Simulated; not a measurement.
The system is HgS.

```xyz
2
Lattice="0.0000 2.9259 2.9259 2.9259 0.0000 2.9259 2.9259 2.9259 0.0000" Properties=species:S:1:pos:R:3 pbc="T T T"
Hg    0.0000    0.0000    0.0000
S     4.3888    4.3888    4.3888
```

Measurements of this composition are mostly on another form, of space group No. 152.

Below is the output of the program for this cell. Logs are shortened: lines on timing, memory, paths and dates and some standing lists are left out, and cuts for length are marked.

```text
Warning: RAYON_NUM_THREADS=1 ignored (pool sized by the plan → 1); use --threads N
LAPW: plane waves up to 8.080 Å⁻¹, error target 1.0e-3 eV per atom; small_component_spin mean_spin; S in spheres of 1.092 Å, 14 of its electrons in bands, Dirac shells []; Hg in spheres of 1.442 Å, 44 of its electrons in bands, Dirac shells [] (how accurate: hamiltonian.pseudopotentials.lapw.basis_error, Limitations)
Engine: dft, aarch64-unknown-linux-gnu
Pseudopotentials: kind: all_electron
Pseudopotential: Hg, LAPW, valence charge 44, lapw/all_electron/scalar/gaussian/Hg, Koelling and Harmon's equation, gaussian nucleus
Pseudopotential: S, LAPW, valence charge 14, lapw/all_electron/scalar/gaussian/S, Koelling and Harmon's equation, gaussian nucleus
Functional definition: PBE
  parameter kappa = 0.804
  parameter beta = 0.06672455060314922
  exchange = pbe_x(kappa = kappa, mu = beta*pi^2/3)
  correlation = pbe_c(beta = beta)
Crystal: 2 atoms, lattice volume = 50.094 Å³
Basis set: ecut = 248.73368100620476 eV, 459 PW (Γ), exchange–correlation at level 2
Bands: 35, of which v1, the nominal top of the filled ones, is band 29 counted from 1 (28 counted from 0)
Symmetry: 24 space group operations
Space group: F-43m (ITA 216), of the structure as read, at distance tolerance 3.7e-5 Å
k-points: 29 of 512 (time reversal used)
Non-local potential: Hg, projectors of the file, none
Non-local potential: S, projectors of the file, none
Initial density: superposition of atomic densities (chi_scale 0.1, normalization cell, long waves kept (reshape's long-wave potential 0.00 eV rms))
Initial wavefunctions: plane waves of lowest kinetic energy (no species holds an atomic orbital)
Functional: x = pbe(κ = 0.804, μ = 0.2195149727645171), c = pbe(β = 0.06672455060314922)
iter 1 solved again at ethr=1.92e-3 eV; its pass at ethr=1.00e-1 eV (dr2=1.11e0 eV) is discarded
SCF iter   1: F=—  HF=-544693.228689 eV  |F-HF|=—  |Δ(HF+E_count)|=         —  Δρ=3.37e-2  dr2=1.12e0  ethr=1.92e-3  ⟨swp⟩=2.0  Hψ=6306  notcnv=0
preconditioner: auto → none  [insulator: Δε(μ)=0.932 eV  Ē_g=12.774 eV  σ=0.020 eV  W_gap=0.67  n_scr=14 (ndim 8)  ℏωp=22.3 eV  f_vac=0.294  D(μ)=0.30/eV (n_scr^D=0)  ε∞_Penn≈4.0]
iter 2 solved again at ethr=1.26e-4 eV; its pass at ethr=1.92e-3 eV (dr2=7.28e-2 eV) is discarded
SCF iter   2: F=—  HF=-544692.848716 eV  |F-HF|=—  |Δ(HF+E_count)|=   3.80e-1  Δρ=1.14e-2  dr2=7.29e-2  ethr=1.26e-4  ⟨swp⟩=2.0  Hψ=5220  notcnv=0
SCF iter   3: F=—  HF=-544692.777179 eV  |F-HF|=—  |Δ(HF+E_count)|=   7.15e-2  Δρ=4.95e-3  dr2=9.07e-3  ethr=1.26e-4  ⟨swp⟩=3.0  Hψ=3213  notcnv=0
SCF iter   4: F=—  HF=-544692.776741 eV  |F-HF|=—  |Δ(HF+E_count)|=         —  Δρ=1.10e-3  dr2=4.73e-4  ethr=1.56e-5  ⟨swp⟩=2.0  Hψ=3095  notcnv=0
the basis was enlarged: its passes take 142.2 KiB over the memory plan, 1 of 1 planned eigensolver slots
SCF iter   5: F=—  HF=-544692.776424 eV  |F-HF|=—  |Δ(HF+E_count)|=   3.17e-4  Δρ=1.74e-4  dr2=9.17e-6  ethr=8.15e-7  ⟨swp⟩=2.0  Hψ=2927  notcnv=0
SCF iter   6: F=—  HF=-544692.776434 eV  |F-HF|=—  |Δ(HF+E_count)|=   1.06e-5  Δρ=2.73e-5  dr2=3.44e-7  ethr=1.58e-8  ⟨swp⟩=3.0  Hψ=3036  notcnv=0
SCF iter   7: F=-544692.776435 eV  HF=-544692.776435 eV  |F-HF|=6.00e-8  |Δ(HF+E_count)|=   4.77e-7  Δρ=7.58e-6  dr2=2.12e-8  ethr=5.93e-10  ⟨swp⟩=3.0  Hψ=3087  notcnv=0
SCF 1 converged in 7 iterations: F = -544692.776435 eV  dr2 = 2.12e-8
SCF converged after 7 iterations
Free energy (F): -544692.776435 eV
Harris-Foulkes:  -544692.776435 eV  (|F-HF|=6.00e-8)
Internal energy: -544692.776375 eV  (E = F + TS)
E sigma→0 (E₀):  -544692.776405 eV
Entropy (-TS):   -0.000060 eV (-0.030 meV/atom)
Fermi energy:    10.151692 eV
--- Per-component energies (eV) ---
  E_band       = -6168.091548
  E_kinetic    = 621642.144439
  E_xc         = -10833.968497
  E_electrostatic = -1155500.952317  (all electrons and nuclei)
  E_smearing   = -0.000060  (= −TS)
  E_closure    = 0.000000  (closes the sum)
  E_atoms      = -544688.254852  (free atoms, spherical and without spin; not in F)
  Σ components = -544692.776435   (vs F -544692.776435, Δ=0.00e0)
  Basis errors (estimates in eV, not in F): energy 4.5e-4 per atom: plane waves 4.2e-4 (2.4e-4 summed), levels above the bands 0.0e0, relativity 4.8e-8, radial functions 3.8e-5, core shells 6.4e-9; eigenvalues (radial functions only) 1.2e-6; not estimated: angular momenta, meshes, grids; target (lapw.basis_error) 1.0e-3; muffin-tin radii S 1.092 Å, Hg 1.442 Å
--- Forces (eV/Å), atoms counted from 1 ---
  atom   1  Hg     0.00000000    -0.00000000    -0.00000000
  atom   2  S     -0.00000000     0.00000000     0.00000000
  max |Σ_I F_I| component: 1.85e-17 eV/Å
--- Stress (GPa, compression-positive) ---
        4.271547       0.000000      -0.000000
        0.000000       4.271547       0.000000
       -0.000000       0.000000       4.271547
  P = ⅓ Tr σ = 4.2715 GPa (42.715 kbar)
--- Band table (eV; the first three rows and the last of 29) ---
  k-point 0: bands = ["-334.3043", "-334.3043", "-334.3015", "-334.3015", "-334.3015", "-195.2914", "-140.0716", "-140.0716", "-140.0716", "-104.0792", "-82.0041", "-82.0041", "-82.0041", "-82.0025", "-82.0025", "-82.0025", "-82.0007", "-52.5495", "-52.5495", "-52.5495", "-3.1371", "3.0441", "3.0441", "3.0441", "3.9577", "3.9577", "9.7030", "10.1456", "10.1456", "10.1456", "16.1474", "16.1474", "16.1474", "20.1174", "21.5953"]
  k-point 1: bands = ["-334.3043", "-334.3043", "-334.3015", "-334.3015", "-334.3015", "-195.2914", "-140.0716", "-140.0716", "-140.0716", "-104.0792", "-82.0041", "-82.0041", "-82.0041", "-82.0025", "-82.0025", "-82.0025", "-82.0007", "-52.5496", "-52.5495", "-52.5495", "-3.0609", "3.0709", "3.0812", "3.0812", "3.9550", "3.9550", "8.6516", "9.9938", "9.9938", "10.9448", "15.7607", "16.3532", "16.3532", "21.0052", "21.0052"]
  k-point 2: bands = ["-334.3043", "-334.3043", "-334.3015", "-334.3015", "-334.3015", "-195.2914", "-140.0716", "-140.0716", "-140.0716", "-104.0792", "-82.0041", "-82.0041", "-82.0041", "-82.0025", "-82.0025", "-82.0025", "-82.0007", "-52.5499", "-52.5495", "-52.5495", "-2.8719", "3.1634", "3.1634", "3.2222", "3.9640", "3.9640", "7.2027", "9.6436", "9.6436", "11.5582", "15.7332", "16.7273", "16.7273", "20.6976", "20.6976"]
  k-point 28: bands = ["-334.3043", "-334.3043", "-334.3015", "-334.3015", "-334.3015", "-195.2914", "-140.0716", "-140.0716", "-140.0716", "-104.0792", "-82.0041", "-82.0041", "-82.0041", "-82.0025", "-82.0025", "-82.0025", "-82.0007", "-52.5501", "-52.5500", "-52.5498", "-2.4128", "3.3845", "3.5343", "3.8301", "3.8968", "4.7364", "4.9935", "7.3220", "7.8206", "13.9739", "15.4473", "16.9003", "18.0188", "20.7654", "22.7286"]
```

Question: Write the input and the command behind it.

Answer: Single point with PBE, no spin polarisation. The files as run (others can give the same):

input.yaml
```yaml
crystal:
  lattice:
    - [0.0, 2.92585, 2.92585]
    - [2.92585, 0.0, 2.92585]
    - [2.92585, 2.92585, 0.0]
  atoms:
    - { symbol: Hg, position: [0.0, 0.0, 0.0] }
    - { symbol: S, position: [0.75, 0.75, 0.75] }
kpoints:
  mp_grid: { grid: [8, 8, 8] }
scf:
  occupations: { method: gaussian, width: 0.02 }
hamiltonian:
  xc: pbe
  pseudopotentials: { kind: all_electron, lapw: { basis_error: 0.001 } }
output:
  forces: true
  stress: true
  eigenvalues: true
```

Potentials or basis: all-electron LAPW, scalar-relativistic.
Launch:
```console
$ dft run input.yaml --threads 1 --pin off --max-ram 3072MiB --backend cpu --events-out ev --progress --plain --runs-dir out
```

Time and hardware: the PBE single point behind this (2 atoms in its input) needed 20 s of wall time on one thread of Arm Neoverse V1, with a peak memory of 0.29 GiB. The host was shared with other jobs. The program was a development build.
